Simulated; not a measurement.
**HfS3: the cell at several levels of theory**

How does the equilibrium cell of HfS3 built on the database structure prototype depend on the functional? It is relaxed with PBE-D3(BJ), r2SCAN+rVV10 and PBE-D4.

Code: an electronic-structure code. PAW datasets, plane waves, zero pressure. The values are computed, spin-unpolarised, and not measurements.

### 1 Starting point

Space group P2_1/m (No. 11), monoclinic; conventional cell a = 5.134 Å, b = 3.599 Å, c = 9.169 Å, β = 97.6°, 20.99 Å³ an atom. Near Hf stand 8 S at 2.58–2.72 Å; near S stand 1 S at 2.07 Å and 2 Hf at 2.59 Å; near S stand 4 Hf at 2.58–2.72 Å.

Coordinates:

```cif
data_structure
_symmetry_space_group_name_H-M 'P2_1/m'
_symmetry_Int_Tables_number 11
_cell_length_a 5.1340
_cell_length_b 3.5989
_cell_length_c 9.1691
_cell_angle_alpha 90.000
_cell_angle_beta 97.557
_cell_angle_gamma 90.000
_cell_volume 167.94
loop_
_atom_site_label
_atom_site_type_symbol
_atom_site_symmetry_multiplicity
_atom_site_Wyckoff_symbol
_atom_site_fract_x
_atom_site_fract_y
_atom_site_fract_z
_atom_site_occupancy
Hf1 Hf 2 e 0.28558 0.75000 0.65136 1
S1 S 2 e 0.87573 0.75000 0.17818 1
S2 S 2 e 0.23770 0.25000 0.44810 1
S3 S 2 e 0.52716 0.25000 0.82195 1
```

### 2 Relaxing with PBE-D3(BJ)

Contents of input.yaml:

```yaml
crystal:
  lattice:
    - [5.1340115123, 0.0, 0.0]
    - [0.0, 3.59888445, 0.0]
    - [-1.205881944, 0.0, 9.0894540011]
  atoms:
    - { symbol: Hf, position: [0.28558485, 0.75, 0.65135954] }
    - { symbol: Hf, position: [0.71441515, 0.25, 0.34864046] }
    - { symbol: S, position: [0.87572904, 0.75, 0.17818478] }
    - { symbol: S, position: [0.12427096, 0.25, 0.82181522] }
    - { symbol: S, position: [0.23770236, 0.25, 0.44809899] }
    - { symbol: S, position: [0.76229764, 0.75, 0.55190101] }
    - { symbol: S, position: [0.52715722, 0.25, 0.82195145] }
    - { symbol: S, position: [0.47284278, 0.75, 0.17804855] }
kpoints:
  mp_grid: { grid: [4, 6, 4] }
hamiltonian:
  xc: pbe
  dispersion: d3bj
scf:
  occupations: { method: fermi_dirac, width: 0.02 }
relax:
  f_tol: 0.005
  cell: {}
```

On the command line:

```bash
> dft run input.yaml --threads 4 --pin off --max-ram 7372MiB --backend cpu --events-out ev --progress --plain --runs-dir out
```

After this run come: Relaxing with r2SCAN+rVV10; Relaxation with PBE-D4.

What does the calculation give? Wanted: for each run, a; b; c; β; volume; space group; SCF geometries.

**Answer**, as computed:

| level | a (Å) | b (Å) | c (Å) | β (°) | volume (Å³/atom) | space group | SCF geometries |
| --- | --- | --- | --- | --- | --- | --- | --- |
| PBE-D3(BJ) | 5.064 | 3.581 | 8.894 | 97.126 | 20.005 | P2_1/m | 7 |
| r2SCAN+rVV10 | 5.104 | 3.597 | 8.985 | 97.435 | 20.445 | P2_1/m | 7 |
| PBE-D4 | 5.072 | 3.588 | 8.965 | 97.104 | 20.241 | P2_1/m | 8 |

From the start to the first minimum the volume moved by -4.7 %. PBE-D3(BJ) gives the smallest cell and r2SCAN+rVV10 the largest; they differ by 2.2 % in volume, a mean of 0.7 % in length. The meshes differ: PBE-D3(BJ) 4×6×4, r2SCAN+rVV10 6×6×4, PBE-D4 6×6×4.

Wall-clock times with 8 atoms in the input: PBE-D4 relaxation, 1.9 min; PBE-D3(BJ) relaxation, 1.9 min; r2SCAN+rVV10 relaxation, 4.9 min. They ran on 4 threads of AMD EPYC (Zen 3). Each time covers all that its run computed. The hosts were shared, so the times are rough. The program was a development build.
